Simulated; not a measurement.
Crystal: Sn.

```
Sn
1.0
    -1.89465    1.89465    1.89465
     1.89465   -1.89465    1.89465
     1.89465    1.89465   -1.89465
Sn
1
Direct
  0.00000 0.00000 0.00000
```

This isn't the form of Sn at room conditions, which is tetragonal (white tin).

Base run:

| Property | Result |
| --- | --- |
| Program | unnamed code |
| Functional | PBEsol |
| Potentials or basis | all-electron LAPW, scalar-relativistic |
| Cutoff | 171 eV (chosen from the basis error) |
| Basis error allowed | 0.001 eV/atom |
| k mesh | 10 × 10 × 10 |
| Occupations | fermi-dirac, width 0.05 eV |
| Spin | no spin polarisation |

Its results: pressure -2.2 GPa.

Problem. The run is repeated on the same cell with these changes: functional from PBEsol to r2SCAN. What comes out?

Solution. Pressure -0.7 GPa.

Wall-clock times: PBEsol band structure, 5.7 s; r2SCAN band structure, 8.4 s. They ran on one thread of AMD EPYC 7R43 (Zen 3). This isn't a like-for-like benchmark. The hosts were shared, so the times are rough. The program was a development build.
